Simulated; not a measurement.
**Run on MnSe (Fm-3m) — volume scaled by 0.88**

Level of theory: DFT, PBE, all-electron PAW with datasets made for the crystal, scalar-relativistic.

Command: `dft run input.yaml --threads 1 --pin off --max-ram 3072MiB --backend cpu --events-out ev --progress --plain --runs-dir out`

```yaml
crystal:
  lattice:
    - [0.0, 2.6065324022, 2.6065324022]
    - [2.6065324022, 0.0, 2.6065324022]
    - [2.6065324022, 2.6065324022, 0.0]
  atoms:
    - { symbol: Mn, position: [0.0, 0.0, 0.0], spin: 4.0 }
    - { symbol: Se, position: [0.5, 0.5, 0.5] }
magnetization:
  spin_polarized: true
kpoints:
  mp_grid: { grid: [11, 11, 11] }
scf:
  occupations: { method: fermi_dirac, width: 0.03 }
hamiltonian:
  xc: pbe
  pseudopotentials: { kind: all_electron, datasets: crystal }
output:
  forces: true
  stress: true
  eigenvalues: false
```

The program prints:

```
settings of this run that can trade accuracy for cost: output.eigenvalues: false. Do not mix this run's numbers with those of runs without the same settings; the input reference describes each key
hamiltonian.pseudopotentials.datasets: crystal makes datasets for this crystal and solves the spheres of its atoms anew in each pass: cutoff 300.0 eV, the density's 1200.0 eV; for an error of 0.50 meV an atom under PBE, 1.0 meV for the cell; an energy difference from a run of another recipe may be off by several times the error for the cell, under r2SCAN by more, where some 0.1 meV an atom stays a …
Engine: dft
Pseudopotentials: kind: all_electron
Pseudopotential: Mn, paw, valence charge 15, recommended cutoff 300 eV (normal), crystal/all_electron/pbe/scalar/gaussian/Mn, Koelling and Harmon's equation, gaussian nucleus
Pseudopotential: Se, paw, valence charge 6, recommended cutoff 300 eV (normal), crystal/all_electron/pbe/scalar/gaussian/Se, Koelling and Harmon's equation, gaussian nucleus
Functional definition: PBE
  parameter kappa = 0.804
  parameter beta = 0.06672455060314922
  exchange = pbe_x(kappa = kappa, mu = beta*pi^2/3)
  correlation = pbe_c(beta = beta)
a search for the magnetic state begins, with frozen cores and fixed partial waves. It gives no result and prints no iterations
the search for the magnetic state of this step took 9 SCF iterations with frozen cores. It stayed in its first state, in which the spheres begin
Crystal: 2 atoms, lattice volume = 35.418 Å³
Basis set: ecut = 300 eV, 411 PW (Γ), exchange–correlation on 48×48×48 points (8 copies of the dense FFT grid, shifted against one another)
Bands: 17, of which v1, the nominal top of the filled ones, is band 11 counted from 1 (10 counted from 0)
Symmetry: 48 space group operations
Space group: Fm-3m (ITA 225), of the structure as read, at distance tolerance 3.3e-5 Å
Magnetic group: BNS 225.116 (UNI 1618), of the structure as read, at distance tolerance 3.3e-5 Å
k-points: 56 of 1331
Non-local potential: Mn, projectors of the file, l = 0: 2, l = 1: 2, l = 2: 2
Non-local potential: Se, projectors of the file, l = 0: 1, l = 1: 1
PAW form: soft (Blöchl's): semilocal exchange-correlation on the pseudo side does not see the compensation charge
PAW one-centre angular grid: Mn, 590 points (default); XC on its mesh's 1903 points in the sphere
PAW one-centre angular grid: Se, 110 points (default); XC on its mesh's 1899 points in the sphere
Initial density: read from a saved state, or passed on in memory by an earlier SCF of this step, an earlier step, the calling program or the single point that the run made first
Starting moments: Σ|m| = 4 μB on 1 of 2 sites; this step starts from the density that it was given
Initial wavefunctions: pseudopotential atomic-orbital guess
Functional: x = pbe(κ = 0.804, μ = 0.2195149727645171), c = pbe(β = 0.06672455060314922)
iter 1 solved again at ethr=2.30e-5 eV; its pass at ethr=1.00e-1 eV (dr2=4.82e-3 eV) is discarded
SCF iter   1: F=—  HF=-97654.393983 eV  |F-HF|=—  |Δ(HF+E_count)|=         —  Δρ=6.94e-3 (↑6.94e-3 ↓4.23e-3)  dr2=9.35e-3  dr2_m=2.48e-3  M=4.316 μB ∫|m|=4.320 μB  β_m=0.30  ethr=2.30e-5  ⟨swp⟩=4.2  Hψ=12998  notcnv=0
[...]
iter 8 solved again at ethr=1.46e-10 eV; its pass at ethr=2.59e-8 eV (dr2=3.06e-8 eV) is discarded
SCF iter   8: F=—  HF=-97654.383188 eV  |F-HF|=—  |Δ(HF+E_count)|=   1.31e-6  Δρ=6.01e-6 (↑6.01e-6 ↓3.38e-6)  dr2=2.67e-8  dr2_m=9.29e-10  M=4.308 μB ∫|m|=4.313 μB  β_m=0.97  ethr=1.46e-10  ⟨swp⟩=3.4  Hψ=6904  notcnv=0
eigensolver tolerance schedule: the retry pair's looser diagonalisation over-reported the residual by 0.15 of it (diagonalisation noise at 0.15 of the residual, at the tolerance the schedule requests for it); recorded, not acted on — ethr = c·dr2/N_el stays at c = 1.0e-1
SCF iter   9: F=-97654.383188 eV  HF=-97654.383188 eV  |F-HF|=3.75e-9  |Δ(HF+E_count)|=   4.04e-8  Δρ=2.73e-6 (↑2.03e-6 ↓2.73e-6)  dr2=8.15e-9  dr2_m=1.35e-10  M=4.308 μB ∫|m|=4.313 μB  ethr=1.27e-10  ⟨swp⟩=3.0  Hψ=3843  notcnv=0
SCF 1 converged in 9 iterations: F = -97654.383188 eV  dr2 = 8.15e-9
  Residual-converged pass: ⟨swp⟩=2.0  Hψ=2260  notcnv=0  max |occ|·‖R‖ = 5.3e-6 eV (tolerance 5.3e-6 eV)  dr2=8.09e-9  dr2_m=1.35e-10  dr2_onsite=4.95e-9  max |Δocc| = 2.6e-10
  greatest PAW one-centre occupation: 1.005 electrons in one spin orbital (limit 2), on the Mn atom at site 0 (counted from 0), in its partial waves of l = 0
SCF converged after 9 iterations
Magnetization: 4.3084 μB (12.6542 up, 8.3458 down)
Absolute magnetization: 4.3126 μB (∫|ρ↑−ρ↓|)
Spin contamination: 0.1049 ħ² per cell (⟨S²⟩ above its minimum at these occupations)
Per-site moments (μB) at R_I (Å): [(3.921099688777064, 1.0751946159075), (0.07385189291197504, 1.0751946159075)]
Free energy (F): -97654.383188 eV
Harris-Foulkes:  -97654.383188 eV  (|F-HF|=3.75e-9)
Internal energy: -97654.380395 eV  (E = F + TS)
E sigma→0 (E₀):  -97654.381792 eV
Entropy (-TS):   -0.002793 eV (-1.397 meV/atom)
Past the cutoff: the bands carry plane waves up to 1.75 times it, of which those up to 1.5 times it add -0.000456 eV an atom, each by itself; the spheres take 0.000203 eV an atom off the energy for waves past 1.75 times it
By the cutoff:   a pressure is off by up to 0.006 GPa (1.2 times the spheres' own share and the shells' term, over an atom's volume, and 0.004 GPa: a bound that held against runs at twice the plane waves)
Past the cutoffs: a stress includes 0.0019 GPa for waves and charges beyond them, in addition to the slope of what the spheres take
In the spheres:  the bands' charges fall short by 1.6e-7 e at most (sound up to 1e-3)
Fermi energy:    13.816595 eV
--- Per-component energies (eV) ---
  E_band       = -228.400115
  E_kinetic    = 228.183428
  E_local      = -1782.341871  (includes V_loc(G=0)·N_el)
  E_nonlocal   = -196.264806
  E_hartree    = 882.735180
  E_xc         = -117.364142
  E_vxc        = -147.202998  (∫ρ·V_xc dr)
  E_paw        = -98421.346564  (= ΣΔE_a)
  E_vpaw       = -3771.880298  (= ΣTr[D̂ρ^β])
  E_ewald      = -1923.613098
  E_smearing   = -0.002793  (= −TS)
  E_closure    = 3675.631477  (closes the sum)
  Σ components = -97654.383188   (vs F -97654.383188, Δ=0.00e0)
  The terms above E_closure are by the made datasets' own strengths, without shells solved beside the bands.
--- Forces (eV/Å), atoms counted from 1 ---
  atom   1  Mn    -0.00000000     0.00000000     0.00000000
  atom   2  Se     0.00000000    -0.00000000     0.00000000
  max |Σ_I F_I| component: 2.10e-30 eV/Å
--- Stress (GPa, compression-positive) ---
        5.627866      -0.000000      -0.000000
       -0.000000       5.627866       0.000000
       -0.000000       0.000000       5.627866
  P = ⅓ Tr σ = 5.6279 GPa (56.279 kbar)
settings of this run that can trade accuracy for cost: output.eigenvalues: false. Do not mix this run's numbers with those of runs without the same settings; the input reference describes each key
```

Site moments (μB): Mn1 3.92, Se2 0.07. Cell moment 4.31 μB.

The magnetic group in the log treats spin as a scalar label, without spin–orbit coupling.

None of this fixes the real material's magnetic order: only patterns that fit the cell were computed, at zero temperature, with a functional that can overstate moments.

It took 16 s on 1 thread of Arm Neoverse V1, with other jobs on the host, peak memory 0.61 GiB.
